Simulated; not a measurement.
A plane-wave DFT run (scalar-relativistic PAW potentials unless the input names others): input and command.

```yaml
crystal:
  lattice:
    - [5.7125628, 0.0, 0.0]
    - [0.0, 4.6140624, 0.0]
    - [0.0, 0.0, 12.5014478]
  atoms:
    - { symbol: Rb, position: [0.0405171977, 0.25, 0.8891981269] }
    - { symbol: Rb, position: [0.4594828023, 0.75, 0.3891981269] }
    - { symbol: Rb, position: [0.5405171977, 0.25, 0.6108018731] }
    - { symbol: Rb, position: [0.9594828023, 0.75, 0.1108018731] }
basis:
  ecutwfc: 420
kpoints:
  mp_grid: { grid: [8, 10, 4] }
hamiltonian:
  xc: pbe
scf:
  occupations: { method: gaussian, width: 0.1 }
  mixing: { algorithm: broyden, beta: 1.0, ndim: 1, preconditioner: none }
  max_iter: 75
output:
  forces: true
  eigenvalues: true
  stress: true
```

```bash
dft run input.yaml --threads 1 --pin off --max-ram 1331MiB --backend cpu --events-out ev --progress --plain --runs-dir out
```

Abridged log:
```
Pseudopotentials: kind: paw
Pseudopotential: Rb, paw, valence charge 9, recommended cutoff 420 eV (normal)
Functional definition: PBE
Crystal: 4 atoms, lattice volume = 329.515 Å³
Basis set: ecut = 420 eV, 6461 PW (Γ), exchange–correlation on 80×64×180 points (8 copies of the dense FFT grid, shifted against one another)
Bands: 22, of which v1, the nominal top of the filled ones, is band 18 counted from 1 (17 counted from 0)
Symmetry: 8 space group operations
Space group: Pnma (ITA 62), of the structure as read, at distance tolerance 6.9e-5 Å
k-points: 90 of 320
Initial density: superposition of atomic densities (neutral atoms: chi_scale 0, normalization atom), corrected by the library's trained network
Initial wavefunctions: pseudopotential atomic-orbital guess
Functional: x = pbe(κ = 0.804, μ = 0.21951497), c = pbe(β = 0.06672455)
SCF iter   1: F=—  HF=-13068.134047 eV  |F-HF|=—  |Δ(HF+E_count)|=         —  Δρ=7.91e-4  dr2=4.82e-3  ethr=1.77e-3  ⟨swp⟩=8.0  Hψ=9848  notcnv=0
SCF iter   2: F=—  HF=-13068.138125 eV  |F-HF|=—  |Δ(HF+E_count)|=   4.08e-3  Δρ=3.41e-4  dr2=1.52e-3  ethr=1.34e-5  ⟨swp⟩=2.6  Hψ=4682  notcnv=0  defer=3  κ⁻¹=1.0e0(r=1)
SCF iter   3: F=—  HF=-13068.137925 eV  |F-HF|=—  |Δ(HF+E_count)|=   2.00e-4  Δρ=2.51e-4  dr2=6.96e-4  ethr=4.21e-6  ⟨swp⟩=2.0  Hψ=3256  notcnv=0  defer=3  κ⁻¹=1.0e0(r=1)
SCF iter   4: F=—  HF=-13068.137706 eV  |F-HF|=—  |Δ(HF+E_count)|=   2.18e-4  Δρ=4.15e-5  dr2=9.00e-6  ethr=1.93e-6  ⟨swp⟩=2.0  Hψ=3238  notcnv=0  defer=3  κ⁻¹=1.0e0(r=1)
SCF iter   5: F=—  HF=-13068.137715 eV  |F-HF|=—  |Δ(HF+E_count)|=   8.33e-6  Δρ=1.85e-5  dr2=1.41e-6  ethr=2.50e-8  ⟨swp⟩=2.0  Hψ=3325  notcnv=0  defer=3  κ⁻¹=1.0e0(r=1)
SCF iter   6: F=—  HF=-13068.137714 eV  |F-HF|=—  |Δ(HF+E_count)|=   3.06e-7  Δρ=9.84e-6  dr2=8.66e-7  ethr=3.92e-9  ⟨swp⟩=2.0  Hψ=3608  notcnv=0  defer=3  κ⁻¹=1.0e0(r=1)
SCF iter   7: F=—  HF=-13068.137714 eV  |F-HF|=—  |Δ(HF+E_count)|=   1.21e-7  Δρ=7.37e-6  dr2=5.30e-7  ethr=2.41e-9  ⟨swp⟩=2.0  Hψ=3256  notcnv=0  defer=3  κ⁻¹=1.0e0(r=1)
SCF iter   8: F=-13068.137714 eV  HF=-13068.137714 eV  |F-HF|=3.74e-8  |Δ(HF+E_count)|=   1.50e-7  Δρ=3.34e-6  dr2=4.81e-8  ethr=2.78e-10  ⟨swp⟩=5.0  Hψ=10500  notcnv=0
SCF 1 converged in 8 iterations: F = -13068.137714 eV  dr2 = 4.81e-8
SCF converged after 8 iterations
Stability not checked: this state was not tested for a lower state beside it, because the mixer in use, unlike msr1, does not test its closes by its own steps (another_mixer; see scf.mixing.algorithm and scf.lower_state_search)
Free energy (F): -13068.137714 eV
Harris-Foulkes:  -13068.137714 eV  (|F-HF|=3.74e-8)
Internal energy: -13068.118039 eV  (E = F + TS)
E sigma→0 (E₀):  -13068.127877 eV
Entropy (-TS):   -0.019675 eV (-4.919 meV/atom)
Fermi energy:    2.468758 eV
--- Forces (eV/Å), atoms counted from 1 ---
  atom   1  Rb     0.15336345     0.00000000    -0.64307125
  atom   2  Rb    -0.15336345     0.00000000    -0.64307125
  atom   3  Rb     0.15336345     0.00000000     0.64307125
  atom   4  Rb    -0.15336345     0.00000000     0.64307125
--- Stress (GPa, compression-positive) ---
       -0.521760       0.000000       0.000000
        0.000000       1.667193       0.000000
        0.000000       0.000000       2.074057
  P = ⅓ Tr σ = 1.0732 GPa (10.732 kbar)
```

One setting here is unusual or wrong in general: mixing far too strong (scf.mixing: not typed → {"algorithm": "broyden", "beta": 1.0, "ndim": 1, "preconditioner": "none"}). For this cell it did little harm to the result: the run converged in 8 SCF iterations (reference: 7) with an energy at zero smearing within 0.01 meV/atom of the reference's, pressure 1.07 GPa, largest force 0.661 eV/Å, no gap on the mesh. A reference run from the same start on usual settings converged with pressure 1.07 GPa, largest force 0.661 eV/Å, no gap on the mesh.

Cost: of two timed runs behind this (inputs of 4 atoms), the shorter took 31 s of wall time and the longer 32 s, on one thread (processor not recorded). Among them: PBE single point, 31 s. The program was a development build.
